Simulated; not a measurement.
## Bi₂Pt: strain energy, fitted

Bi₂Pt, P-3m1, a = 4.027 Å, c = 5.606 Å. The structure is a Materials Project entry; whether it is the stable form wasn't checked. The program: PBEsol, PAW, 420 eV, Γ-centred 12×12×8 mesh on 3 atoms, Gaussian smearing 0.10 eV; no spin polarisation. Series: strain along c alone, the other axes held, atoms relaxed; x is the strain in per cent. y is the free energy over the unstrained cell, V0 = 26.240 Å³/atom.

| x (%) | y (meV/atom) |
| --- | --- |
| -3.0 | 6.06 |
| -2.0 | 2.66 |
| -1.0 | 0.66 |
| 0.0 | 0.00 |
| 1.0 | ? |
| 2.0 | 2.44 |
| 3.0 | 5.38 |

Task: Fit y = c2 x² + c3 x³ to the other rows, turn c2 into a modulus, and predict the missing energy.

Result: Least squares on the rows shown. y = 0.6359 x² − 0.01269 x³. In eV per unit strain² c2 is 6.359; this is C33 with relaxed ions (E = ½ C33 V0 ε²): 2 × 6.359 × 160.2 / (26.240) = 78 GPa. At x = 1.0 the fit asked for gives 0.62 meV/atom. The run gave 0.62 meV/atom, the same to the digits shown.

Spin–orbit coupling is left out, which can shift energies with elements as heavy as these.

Wall time of the runs with 3 atoms in the input, where recorded: PBEsol single point, 11 s; PBEsol relaxation (6 runs), 37 to 46 s each. They ran on one thread (processor not recorded). Each time covers all that its run computed. The program was a development build.
